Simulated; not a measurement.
Crystal: EuGe3Rh.

```
Eu Rh Ge
1.0
    -2.20492    2.20492    5.03500
     2.20492   -2.20492    5.03500
     2.20492    2.20492   -5.03500
Eu Rh Ge
1 1 3
Direct
  0.00196 0.00196 0.00000
  0.34877 0.34877 0.00000
  0.58654 0.58654 0.00000
  0.74427 0.24427 0.50000
  0.24427 0.74427 0.50000
```

The cell is a database's computed one.

* Program: an electronic-structure code
* Task: relaxation of cell and atoms
* Functional: RPBE
* Potentials or basis: built-in PAW
* Cutoff: 420 eV (not typed: the program's choice for these potentials)
* k mesh: 9 × 9 × 9
* Occupations: fermi-dirac, width 0.05 eV
* Spin: collinear spin, ferromagnetic start
* Starting moments: [7.0, 0.6, 0.0, 0.0, 0.0] μB

At the start: volume 19.58 Å³/atom.

Question: Where does the relaxation end?

Answer: It ends after 5 steps and the volume is 20.52 Å³/atom (+4.8 %); space group I4mm (No. 107, to 0.05 Å); moment 6.75 μB per cell.

The path:
```tsv
step	energy change (eV)	largest force (eV/Å)	volume (Å³)
1	0.0000	0.0953	97.91
2	-0.0544	0.0483	103.40
3	-0.0567	0.0140	102.67
4	-0.0567	0.0027	102.59
5	-0.0586	0.0024	102.59
```

Final structure:
```
Eu Rh Ge
1.0
    -2.23972    2.23972    5.11260
     2.23972   -2.23972    5.11260
     2.23972    2.23972   -5.11260
Eu Rh Ge
1 1 3
Cartesian
  0.0000 0.0000 0.0203
  0.0000 0.0000 3.5642
  0.0000 0.0000 5.9898
  0.0000 2.2397 2.5024
  2.2397 0.0000 2.5024
```

Caveat: the plane-wave basis is chosen anew once the cell has moved, so the energies of steps on either side of that aren't comparable; without U or exact exchange the f levels are misplaced, which can close gaps and shift moments and volumes; the PAW data sets come from PBE, with cores solved anew for the run's functional, which leaves a small shift of forces and pressure.

Run time: the RPBE cell relaxation behind this (5 atoms in its input) took 2.2 min (wall time) on 2 threads of Intel Xeon 6975P-C (Granite Rapids), with a peak memory of 0.93 GiB. Command: `dft run input.yaml --threads 2 --pin off --max-ram 5632MiB --backend cpu --events-out ev --progress --plain --runs-dir out`. The host was shared, so the time is rough. The program was a development build.
